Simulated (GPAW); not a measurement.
Runs of GPAW 26.7.0 on ScF3. It takes space group Pm-3m (No. 221, cubic). The conventional cell has a = 4.012 Å, b = 4.012 Å, c = 4.012 Å, α = 90.00°, β = 90.00°, γ = 90.00°. Sc (site symmetry m-3m) has 6 F at 2.01 Å as nearest neighbours. Around F (site symmetry 4/mmm) lie 2 Sc at 2.01 Å. 

| task | level | potentials or basis | cell | k mesh | band path | band points | eigensolver | ranks | data set | gap on the mesh (eV) | pressure (GPa) | V0 of scaled cells (Å³/atom) | B0 (GPa) |
| --- | --- | --- | --- | --- | --- | --- | --- | --- | --- | --- | --- | --- | --- |
| equation of state | RPBE+D3(BJ) | the program's PAW data sets (release 1.2.1) made for this functional, pw | as given | 6 × 6 × 6 | - | - | - | - | - | - | - | 16.69 | (b) |
| band structure | revPBE | the program's PAW data sets (release 1.2.1) made for this functional, pw | as given | 6 × 6 × 6 | GXMGRX,MR | 100 | - | - | - | 6.37 | 4.8 | - | - |
| equation of state | PBEsol+D3(BJ) | PAW data sets generated in the run's folder for this functional, pw | as given | 6 × 6 × 6 | - | - | - | - | - | - | - | 16.17 | 99 |
| single point | PBEsol | PAW data sets generated in the run's folder for this functional, pw | atoms moved at random, drawn with an rms of 0.05 Å | 7 × 7 × 7 | - | - | - | 4 | - | 6.32 | -0.1 | - | - |
| band structure | LDA | JTH PAW 2.0, LDA, pw | as given | 6 × 6 × 6 | GXMGRX,MR | 60 | - | - | F jth, Sc jth | (a) | -3.4 | - | - |

Alike in all rows: no spin polarisation; cutoff (eV) 800; smearing fermi-dirac 0.05 eV.

**Question.** Estimate the missing entries.

**Answer.** (a) 6.20; (b) 90.

Caveats: an odd mesh through Γ misses points on the zone boundary, where band edges often lie (some runs); the program truncates these outside data sets (some runs).

Runs at the PBE level aren't shown here.

Wall times with 4 atoms in the input: LDA band structure, 51 s on one thread; PBEsol single point, 73 s on 4 MPI ranks; revPBE band structure, 79 s on one thread; PBEsol+D3(BJ) equation of state, 1.8 min on one thread; RPBE+D3(BJ) equation of state, 1.9 min on one thread. They ran on AMD EPYC 9R45 (Zen 5) or Arm Neoverse V2. This isn't a like-for-like benchmark. The hosts were shared with other jobs, which can slow a run.
